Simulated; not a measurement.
## A series in volume ratio on Li₃Sb

Plane-wave density functional theory, PAW datasets, Gaussian smearing 0.05 eV: equation of state, the given cell scaled in volume with shape and atoms relaxed at each volume. The results are calculated, by an electronic-structure code.

The cell before it is scaled or strained (space group Fm-3m, No. 225):
```
CELL_PARAMETERS angstrom
0.00000 3.24420 3.24420
3.24420 0.00000 3.24420
3.24420 3.24420 0.00000
ATOMIC_POSITIONS crystal
Li 0.50000 0.50000 0.50000
Li 0.25000 0.25000 0.25000
Li 0.75000 0.75000 0.75000
Sb 0.00000 0.00000 0.00000
```

Settings of every row: paw set soft_2; functional PBEsol; spin treatment none; moment partition spheres; spin axis none; wave cutoff 420 eV; k mesh 8x8x8; symmetry use detected.

Atom hubbard u: 0 on all atoms.

| row | volume ratio | V (Å³/atom) | pressure (GPa) | energy above given cell (meV per atom) |
| --- | --- | --- | --- | --- |
| 1 | 0.96 | 16.389 | 1.475 | 3.01 |
| 2 | 0.98 | 16.731 | 0.694 | 0.71 |
| 3 | 1 | 17.072 | ? | ? |
| 4 | 1.02 | 17.414 | -0.656 | 0.72 |
| 5 | 1.04 | 17.755 | -1.24 | 2.76 |

Question: what pressure should row 3 give?

Worked fit of pressure. Take u = (V_r/V)^(2/3) − 1 with V_r = 17.073 Å³ an atom, which is twice the finite (Eulerian) strain; such expansions in the strain, on which the Birch-Murnaghan equation of state is built, carry the rest volume and the bulk modulus. The shown rows have u = 0.02763, 0.01358, -0.0131, -0.02577. Least squares give pressure = −0.0143 + 50.606 × u + 118.8 × u² GPa; a straight line predicts inner rows, each left out in turn, worse (root mean square 0.049 against 0.0021 GPa). The rows lie off it by 0.000, -0.001, 0.001, 0.000. The pressure vanishes at u = 0.0003, or V = 17.07 Å³ an atom, and there the bulk modulus with shape and atoms relaxed is B = −V dP/dV = (2/3)(1 + u) dP/du = 33.8 GPa. The withheld row has u = 4e-05, so the fit gives −0.0143 + 50.606 × (4e-05) + 118.8 × (4e-05)² = -0.012 GPa.

The calculation gave -0.014 GPa. The fit lies 0.002 GPa (14 % of the value, 0.074 % of the column's range) above it; its largest miss of a shown row is 0.001 GPa.

The other values of row 3: energy above given cell 0 meV per atom.

Cost: 5 of the runs behind this (PBEsol single point; inputs of 4 atoms) needed 1.1 to 5.1 s of wall time each (median 1.2 s), on 4 threads (processor not recorded). The program was a development build.
